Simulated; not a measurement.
Input and command of a calculation (plane waves; scalar-relativistic PAW potentials unless the input names others):

```yaml
crystal:
  lattice:
    - [2.4043544195, 1.3881546713, 4.3744828561]
    - [-2.4043544195, 1.3881546713, 4.3744828561]
    - [0.0, -2.7763093427, 4.3744828561]
  atoms:
    - { symbol: Al, position: [0.8567132666, 0.8567132666, 0.8567132666] }
    - { symbol: Al, position: [0.6524174024, 0.6524174024, 0.6524174024] }
    - { symbol: Al, position: [0.1524174024, 0.1524174024, 0.1524174024] }
    - { symbol: Al, position: [0.3567132666, 0.3567132666, 0.3567132666] }
    - { symbol: O, position: [0.072052782, 0.4596995972, 0.7028491898] }
    - { symbol: O, position: [0.7028491898, 0.072052782, 0.4596995972] }
    - { symbol: O, position: [0.4596995972, 0.7028491898, 0.072052782] }
    - { symbol: O, position: [0.9596995972, 0.572052782, 0.2028491898] }
    - { symbol: O, position: [0.2028491898, 0.9596995972, 0.572052782] }
    - { symbol: O, position: [0.572052782, 0.2028491898, 0.9596995972] }
basis:
  ecutwfc: 420
kpoints:
  mp_grid: { grid: [6, 6, 6] }
hamiltonian:
  xc: pbe
scf:
  occupations: { method: cold, width: 0.1 }
  n_extra_bands: 8
output:
  forces: true
  eigenvalues: true
  stress: true
```

```bash
dft run input.yaml --threads 2 --pin off --max-ram 5120MiB --backend cpu --events-out ev --progress --plain --runs-dir out
```

Abridged log:
```
Basis set: ecut = 420 eV, 1707 PW (Γ), exchange–correlation on 72×72×72 points (8 copies of the dense FFT grid, shifted against one another)
Bands: 32, of which v1, the nominal top of the filled ones, is band 24 counted from 1 (23 counted from 0)
Symmetry: 6 space group operations
k-points: 32 of 216 (time reversal used)
SCF iter   1: F=—  HF=-5567.394555 eV  |F-HF|=—  |Δ(HF+E_count)|=         —  Δρ=1.89e-3  dr2=1.32e-3  ethr=1.77e-3  ⟨swp⟩=7.3  Hψ=5326  notcnv=0  defer=5
SCF iter   2: F=—  HF=-5567.396487 eV  |F-HF|=—  |Δ(HF+E_count)|=   1.93e-3  S|Δr|=    0.00e0  Δρ=1.07e-3  dr2=4.69e-4  ethr=2.76e-6  ⟨swp⟩=2.0  Hψ=2048  notcnv=0  defer=10
SCF iter   3: F=—  HF=-5567.397213 eV  |F-HF|=—  |Δ(HF+E_count)|=   7.25e-4  S|Δr|=    0.00e0  Δρ=1.99e-4  dr2=1.92e-5  ethr=9.77e-7  ⟨swp⟩=2.1  Hψ=1586  notcnv=0  defer=10
SCF iter   4: F=—  HF=-5567.397216 eV  |F-HF|=—  |Δ(HF+E_count)|=   3.05e-6  S|Δr|=    0.00e0  Δρ=7.56e-5  dr2=2.65e-6  ethr=4.01e-8  ⟨swp⟩=2.1  Hψ=1531  notcnv=0  defer=10
SCF iter   5: F=—  HF=-5567.397217 eV  |F-HF|=—  |Δ(HF+E_count)|=   1.23e-6  S|Δr|=    0.00e0  Δρ=2.73e-5  dr2=3.98e-7  ethr=5.52e-9  ⟨swp⟩=2.0  Hψ=1532  notcnv=0  defer=10
SCF iter   6: F=-5567.397217 eV  HF=-5567.397217 eV  |F-HF|=2.54e-8  |Δ(HF+E_count)|=   2.71e-7  S|Δr|=    0.00e0  Δρ=4.99e-6  dr2=2.11e-8  ethr=2.08e-10  ⟨swp⟩=9.5  Hψ=4631  notcnv=0
SCF 1 converged in 6 iterations: F = -5567.397217 eV  dr2 = 2.11e-8
SCF converged after 6 iterations
Stability not checked: this state was not tested for a lower state beside it, because cold or Methfessel-Paxton smearing, or corrected tetrahedra, fill the levels in a way that the test cannot read (fill_not_monotonic; see scf.lower_state_search)
Free energy (F): -5567.397217 eV
Harris-Foulkes:  -5567.397217 eV  (|F-HF|=2.54e-8)
Internal energy: -5567.397217 eV  (E = F + TS)
E sigma→0 (E₀):  -5567.397217 eV
Fermi energy:    10.145619 eV
Step filling:    the computed levels leave a gap of 5.3323 eV = 53.3 smearing widths at the electron count; against every level under it full and every level over it empty, smearing changes F+E_penalty+E_count by -1.58e-314 meV and its σ→0 estimate by -4.83e-310 meV
--- Forces (eV/Å), atoms counted from 1 ---
  atom   1  Al     0.00000000     0.00000000    -3.15965858
  atom   2  Al     0.00000000     0.00000000    -0.92730478
  atom   3  Al     0.00000000     0.00000000    -0.92730478
  atom   4  Al     0.00000000     0.00000000    -3.15965858
  atom   5  O     -1.32235332    -3.46129376     1.36232034
  atom   6  O      3.65874499     0.58545531     1.36232034
  atom   7  O     -2.33639167     2.87583845     1.36232034
  atom   8  O      1.32235332    -3.46129376     1.36232034
  atom   9  O      2.33639167     2.87583845     1.36232034
  atom  10  O     -3.65874499     0.58545531     1.36232034
--- Stress (GPa, compression-positive) ---
       15.473068       0.000000       0.000000
        0.000000      15.473068       0.000000
        0.000000       0.000000       7.698289
  P = ⅓ Tr σ = 12.8815 GPa (128.815 kbar)
```

Apart from outputs, the input differs from a reference run on usual settings in scf.occupations.method: "gaussian" → "cold"; scf.occupations.width: 0.05 → 0.1; scf.n_extra_bands: not typed → 8. The reference, at the same geometry (not necessarily relaxed), gave pressure 12.88 GPa, largest force 3.948 eV/Å, gap on the mesh 5.33 eV. This run converged in 6 SCF iterations (reference: 6) with an energy at zero smearing within 0.01 meV/atom of the reference's, pressure 12.88 GPa, largest force 3.948 eV/Å, gap on the mesh 5.33 eV.

The run took 5.1 s on 2 threads of Arm Neoverse V1, on a shared host, peak memory 0.34 GiB.